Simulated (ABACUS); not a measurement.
# InAs (P6_3mc) in ABACUS: single point with r2SCAN

Aim: the single point of InAs with r2SCAN.

Program: ABACUS 3.10.1. These are calculated values, not measurements. Logs are shortened: lines on timing, memory, paths and dates and some standing lists are left out, and cuts for length are marked.

### Step 1. Starting point

Symmetry: P6_3mc, No. 186, hexagonal system. The conventional cell has a = 4.311 Å, b = 4.311 Å, c = 7.089 Å, α = 90.00°, β = 90.00°, γ = 120.00°. In (site symmetry 3m) has 4 As at 2.64 to 2.65 Å as nearest neighbours. As (site symmetry 3m) has 4 In at 2.64 to 2.65 Å as nearest neighbours.

Measurements of this composition are mostly on another form, of space group No. 216.

### Step 2. Single point, r2SCAN

INPUT reads:

```
INPUT_PARAMETERS
suffix              InAs
calculation         scf
basis_type          pw
pseudo_dir          ./
symmetry            1
dft_functional      MGGA_X_R2SCAN+MGGA_C_R2SCAN
ecutwfc             97
pseudo_rcut         7
nspin               1
nbands              28
ks_solver           dav
smearing_method     fd
smearing_sigma      0.00367493
scf_thr             1e-08
scf_nmax            100
mixing_type         broyden
mixing_beta         0.7
cal_force           1
cal_stress          1
mixing_tau          1
out_chg             1
kpar                4
```

STRU reads:

```
ATOMIC_SPECIES
In 114.8180 In_ONCV_PBE-1.2.upf
As 74.9216 As_ONCV_PBE-1.2.upf

LATTICE_CONSTANT
1.8897261246

LATTICE_VECTORS
4.3113997005 0.0000000000 0.0000000000
-2.1556998503 3.7337816665 0.0000000000
0.0000000000 0.0000000000 7.0887855800

ATOMIC_POSITIONS
Cartesian

In
0.0
2
-0.0000000002 2.4891877778 0.0041691984 1 1 1
2.1556998504 1.2445938887 3.5485619884 1 1 1

As
0.0
2
-0.0000000002 2.4891877778 2.6576697869 1 1 1
2.1556998504 1.2445938887 6.2020625769 1 1 1
```

KPT reads:

```
K_POINTS
0
Gamma
4 4 3 0 0 0
```

Potentials or basis: SG15 ONCV 1.2 PBE, plane waves.

The run is started by

```
OMP_NUM_THREADS=1 mpirun -np 4 abacus > log
```

running log:

```text
ABACUS v3.10.1

               Atomic-orbital Based Ab-initio Computation at UStc

 ------------------------------------------------------------------------------------

 READING GENERAL INFORMATION
                           global_out_dir = OUT.InAs/
                           global_in_card = INPUT
                               pseudo_dir = ./
                              orbital_dir =
                                    DSIZE = 4
                                    GSIZE = 1

 READING UNITCELL INFORMATION
                                    ntype = 2
                  lattice constant (Bohr) = 1.88973
              lattice constant (Angstrom) = 1

 READING ATOM TYPE 1
                               atom label = In
                      L=0, number of zeta = 1
                      L=1, number of zeta = 1
                      L=2, number of zeta = 1
             number of atom for this type = 2

 READING ATOM TYPE 2
                               atom label = As
                      L=0, number of zeta = 1
                      L=1, number of zeta = 1
                      L=2, number of zeta = 1
             number of atom for this type = 2

                        TOTAL ATOM NUMBER = 4
CARTESIAN COORDINATES ( UNIT =       1.889726124600 Bohr ).
    atom                   x                   y                   z     mag                  vx                  vy                  vz
tauc_In1           -0.0000000002        2.4891877778        0.0041691984  0.0000        0.0000000000        0.0000000000        0.0000000000
tauc_In2            2.1556998504        1.2445938887        3.5485619884  0.0000        0.0000000000        0.0000000000        0.0000000000
tauc_As1           -0.0000000002        2.4891877778        2.6576697869  0.0000        0.0000000000        0.0000000000        0.0000000000
tauc_As2            2.1556998504        1.2445938887        6.2020625769  0.0000        0.0000000000        0.0000000000        0.0000000000

                          Volume (Bohr^3) = 770.08
                             Volume (A^3) = 114.114

 Lattice vectors: (Cartesian coordinate: in unit of a_0)
              +4.3114                  +0                  +0
              -2.1557            +3.73378                  +0
                   +0                  +0            +7.08879
 Reciprocal vectors: (Cartesian coordinate: in unit of 2 pi/a_0)
            +0.231943           +0.133912                  -0
                   -0           +0.267825                  -0
                   +0                  -0           +0.141068
 The esolver type has been set to : ksdft_pw

                PAO radial cut off (Bohr) = 7

 Read in pseudopotential file is In_ONCV_PBE-1.2.upf
                     pseudopotential type = NC
          exchange-correlation functional = PBE
                 nonlocal core correction = 0
                        valence electrons = 13
                                     lmax = 2
                           number of zeta = 0
                     number of projectors = 6
                           L of projector = 0
                           L of projector = 0
                           L of projector = 1
                           L of projector = 1
                           L of projector = 2
                           L of projector = 2
 XC functional updated to : MGGA_X_R2SCAN+MGGA_C_R2SCAN
          exchange-correlation functional = MGGA_X_R2SCAN+MGGA_C_R2SCAN
                PAO radial cut off (Bohr) = 7

 Read in pseudopotential file is As_ONCV_PBE-1.2.upf
                     pseudopotential type = NC
          exchange-correlation functional = PBE
                 nonlocal core correction = 0
                        valence electrons = 5
                                     lmax = 2
                           number of zeta = 0
                     number of projectors = 6
                           L of projector = 0
                           L of projector = 0
                           L of projector = 1
                           L of projector = 1
                           L of projector = 2
                           L of projector = 2
 XC functional updated to : MGGA_X_R2SCAN+MGGA_C_R2SCAN
          exchange-correlation functional = MGGA_X_R2SCAN+MGGA_C_R2SCAN
     initial pseudo atomic orbital number = 0

 SETUP THE ELECTRONS NUMBER
            electron number of element In = 13
      total electron number of element In = 26
            electron number of element As = 5
      total electron number of element As = 10
            AUTOSET number of electrons:  = 36
                           occupied bands = 18
                                   NBANDS = 28
                                   NLOCAL = 36

%%%%%%%%%%%%%%%%%%%%%%%%%%%%%%%%%%%%%%%%%%%%%%%%%%%%%%%%%%%%%%%%%%%%%%%%%%%%%%%%%%%%%%%%%%%%%%%%%%%%%%%%%%
 Warning: the number of valence electrons in pseudopotential > 3 for In: [Kr] 4d10 5s2 5p1
 Pseudopotentials with additional electrons can yield (more) accurate outcomes, but may be less efficient.
 If you're confident that your chosen pseudopotential is appropriate, you can safely ignore this warning.
[... 79 lines left out ...]
                                   nkstot = 48
                       right hand lattice = 1
(for reciprocal lattice: )
                             BRAVAIS TYPE = 4
                     BRAVAIS LATTICE NAME = 04. Hexagonal cell
                                    ibrav = 4
                       right hand lattice = 1
(for k-lattice: )
                             BRAVAIS TYPE = 4
                     BRAVAIS LATTICE NAME = 04. Hexagonal cell
                                    ibrav = 4
                       right hand lattice = 1
                        ROTATION MATRICES = 24
                               nkstot_ibz = 8
K-POINTS REDUCTION ACCORDING TO SYMMETRY
     IBZ    DIRECT_X    DIRECT_Y    DIRECT_Z  WEIGHT  ibz2bz
       1  0.00000000  0.00000000  0.00000000  0.0208       0
       2 -0.25000000  0.25000000  0.00000000  0.1250       1
       3  0.50000000  0.50000000  0.00000000  0.0625       2
       4  0.50000000  0.25000000  0.00000000  0.1250       5
       5  0.00000000  0.00000000  0.33333333  0.0417      16
       6 -0.25000000  0.25000000  0.33333333  0.2500      17
       7  0.50000000  0.50000000  0.33333333  0.1250      18
       8  0.50000000  0.25000000  0.33333333  0.2500      21

                               nkstot now = 8
[... K-POINTS DIRECT COORDINATES: 8 rows ...]

           k-point number in this process = 2
       minimum distributed K point number = 2
[... stars of the k points ...]

[... K-POINTS CARTESIAN COORDINATES: 2 rows ...]

[... K-POINTS DIRECT COORDINATES: 2 rows ...]

 SETUP PLANE WAVES FOR WAVE FUNCTIONS
     energy cutoff for wavefunc (unit:Ry) = 97
              fft grid for wave functions = [ 54, 54, 90 ]
                    number of plane waves = 13225
                         number of sticks = 463

 PARALLEL PW FOR WAVE FUNCTIONS
     PROC   COLUMNS(POT)             PW
        1            463          13225
 --------------- sum -------------------
        1            463          13225

 SETUP NONLOCAL PSEUDOPOTENTIALS IN PLANE WAVE BASIS
 In non-local projectors:
 projector 1 L=0
 projector 2 L=0
 projector 3 L=1
 projector 4 L=1
 projector 5 L=2
 projector 6 L=2
 As non-local projectors:
 projector 1 L=0
 projector 2 L=0
 projector 3 L=1
 projector 4 L=1
 projector 5 L=2
 projector 6 L=2
      TOTAL NUMBER OF NONLOCAL PROJECTORS = 72

 Init Non-Local PseudoPotential table :
 Init Non-Local-Pseudopotential done.

                                     npwx = 12419

 -------------------------------------------
 SELF-CONSISTENT
 -------------------------------------------
                                 init_chg = atomic

 PW ALGORITHM --------------- ION=   1  ELEC=   1--------------------------------

 Notice: Threshold on eigenvalues was too large.
 hsover_error=0.36 > DRHO=0.19993
 Origin diag ethr = 0.01
 New diag ethr = 0.00055536

 Density error is 0.192728855226
                          Error Threshold = 0.000555360049036
----------------------------------------------------------
     Energy           Rydberg                 eV
----------------------------------------------------------
 E_KohnSham     -232.8629291204      -3168.2626890073
 E_Harris       -234.2156384396      -3186.6672434858
 E_Fermi        0.4585449093         6.2388235551
----------------------------------------------------------
[... 63 lines left out ...]
 Density error is 6.49404079266e-09
                          Error Threshold = 1.08901014556e-09
----------------------------------------------------------
     Energy           Rydberg                 eV
----------------------------------------------------------
 E_KohnSham     -233.0164813818      -3170.3518747041
 E_KS(sigma->0) -233.0163495788      -3170.3500814319
 E_Harris       -233.0164145482      -3170.3509653858
 E_band         -9.2047091069        -125.2364922863
 E_one_elec     -92.5022033831       -1258.5570435651
 E_Hartree      64.1254404521        872.4713769079
 E_xc           -32.7142703317       -445.1004824238
 E_Ewald        -171.9251845130      -2339.1621390786
 E_entropy(-TS) -0.0002636061        -0.0035865443
 E_descf        0.0000000000         0.0000000000
 E_exx          0.0000000000         0.0000000000
 E_Fermi        0.4910059958         6.6804792949
----------------------------------------------------------

 charge density convergence is achieved
 final etot is -3170.3518747 eV
 EFERMI = 6.6804792949 eV

 STATE ENERGY(eV) AND OCCUPATIONS    NSPIN == 1
 1/2 kpoint (Cartesian) = 0.0000 0.0000 0.0000 (12419 pws)
       1       -7.80586      0.0416667
       2       -7.63781      0.0416667
       3       -7.63102      0.0416667
       4       -7.63102      0.0416667
       5       -7.60825      0.0416667
       6       -7.60825      0.0416667
[... 20 lines left out ...]
      27        14.6610    2.00216e-71
      28        14.9458    6.72996e-74

 2/2 kpoint (Cartesian) = -0.057986 0.033478 0.0000 (12408 pws)
       1       -7.83857       0.250000
       2       -7.72635       0.250000
       3       -7.61786       0.250000
       4       -7.61154       0.250000
       5       -7.58148       0.250000
       6       -7.58083       0.250000
[... 20 lines left out ...]
      27        13.9352    2.42072e-64
      28        14.9615    2.94771e-73

------------------------------------------------------------------------------------------
 TOTAL-FORCE (eV/Angstrom)
------------------------------------------------------------------------------------------
                       In1         0.0000000000         0.0000000000         0.0475671021
                       In2         0.0000000000         0.0000000000         0.0475671021
                       As1         0.0000000000         0.0000000000        -0.0475671021
                       As2         0.0000000000         0.0000000000        -0.0475671021
------------------------------------------------------------------------------------------

----------------------------------------------------------------
 TOTAL-STRESS (KBAR)
----------------------------------------------------------------
         0.2437101543         0.0000000000         0.0000000000
         0.0000000000         0.2437101543         0.0000000000
         0.0000000000        -0.0000000000        -4.6940365875
----------------------------------------------------------------
 TOTAL-PRESSURE: -1.402205 KBAR

 --------------------------------------------
 !FINAL_ETOT_IS -3170.3518747040666312 eV
 --------------------------------------------
```

It took 95 s on 4 MPI ranks of Intel Xeon Platinum 8259CL at 2.50GHz (Skylake/Cascade Lake), shared host; peak memory 0.92 GiB.

What came out:

```yaml
Free_energy: -3170.3519 eV
Pressure: -0.1 GPa
Largest_force: 0.048 eV/Å
Band_gap_on_the_k_mesh: none (metal or under the smearing width)
```

Forces on the atoms (eV/Å):
```
In   0.000  0.000  0.048
In   0.000  0.000  0.048
As   0.000  0.000 -0.048
As   0.000  0.000 -0.048
```

Stress tensor (GPa, compression positive):
```
 0.02  0.00  0.00
 0.00  0.02  0.00
 0.00  0.00 -0.47
```

Levels at points of the mesh, in eV from the Fermi level:
```tsv
k point	band 16	band 17	band 18	band 19	band 20	band 21
(0.00, 0.00, 0.00)	-0.41	-0.12	-0.01	-0.01	0.68	3.87
(0.50, 0.50, 0.00)	-2.41	-1.99	-1.08	1.71	2.10	3.85
```

Caveat: the k mesh is coarse (spacing up to 0.42 Å⁻¹), so the values aren't converged; the potentials were made for another functional, which shifts forces and pressure; this crystal is a semiconductor, whose small gap the functional closes, so the metal is an error of the method.
